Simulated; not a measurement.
YbSb: the change of energy less free atoms and pressure with volume scale

All results are calculated. Periodic Kohn-Sham DFT of a crystal at fixed atoms, scaled to volume_scale times the given cell; pressure positive in compression, energy less spherical unpolarised free atoms, largest_vzz the field gradient of largest size among the nuclei.

The cell before it is scaled or strained (space group Fm-3m, No. 225):
```
CELL_PARAMETERS angstrom
0.00000 2.96100 2.96100
2.96100 0.00000 2.96100
2.96100 2.96100 0.00000
ATOMIC_POSITIONS crystal
Yb 0.00000 0.00000 0.00000
Sb 0.50000 0.50000 0.50000
```

Settings of every row: method all-electron LAPW; functional PBE; relativity scalar; k mesh 10x10x10; filling fermi-dirac; smearing width 0.08 eV; basis error target 1 meV/atom; nucleus gaussian.

Atom start moment: 0 on all atoms.

Limits: no spin-orbit coupling on heavy atoms; open f shell, the state may not be the lowest.

```csv
row,volume scale,V (Å³/atom),energy less free atoms (eV/atom),pressure (GPa)
1,0.9405,24.416,-3.5394,14.879
2,0.97,25.182,?,?
3,1,25.961,-3.6555,9.441
4,1.03,26.739,-3.6958,7.214
5,1.06,27.518,-3.7261,5.27
```

Question: what energy less free atoms and pressure should row 2 give?

Worked fit of energy less free atoms. Take u = (V_r/V)^(2/3) − 1 with V_r = 26.35 Å³ an atom, which is twice the finite (Eulerian) strain; such expansions in the strain, on which the Birch-Murnaghan equation of state is built, carry the rest volume and the bulk modulus. The shown rows have u = 0.05213, 0.00996, -0.00972, -0.0285. Least squares give energy less free atoms = −3.677 + 2.0467 × u + 11.372 × u² eV/atom; a straight line predicts inner rows, each left out in turn, worse (root mean square 0.011 against 3.8e-05 eV/atom). All shown rows lie on it to the printed digit. The withheld row has u = 0.03069, so the fit gives −3.677 + 2.0467 × (0.03069) + 11.372 × (0.03069)² = -3.6035 eV/atom.

The calculation gave -3.6035 eV/atom. The fit meets it to the printed digit.

Worked fit of pressure. Take u = (V_r/V)^(2/3) − 1 with V_r = 26.35 Å³ an atom, which is twice the finite (Eulerian) strain; such expansions in the strain, on which the Birch-Murnaghan equation of state is built, carry the rest volume and the bulk modulus. The shown rows have u = 0.05213, 0.00996, -0.00972, -0.0285. Least squares give pressure = 8.2892 + 113.167 × u + 254.03 × u² GPa; a straight line predicts inner rows, each left out in turn, worse (root mean square 0.25 against 0.0016 GPa). The rows lie off it by 0.000, -0.001, 0.001, 0.000. The withheld row has u = 0.03069, so the fit gives 8.2892 + 113.167 × (0.03069) + 254.03 × (0.03069)² = 12.002 GPa.

The calculation gave 11.996 GPa. The fit lies 0.006 GPa (0.062 % of the column's range) above it; its largest miss of a shown row is 0.001 GPa.

Time and hardware: 5 timed runs behind this (inputs of 2 atoms) took 30 to 47 s of wall time each (median 31 s), on one thread (processor not recorded). The program was a development build.
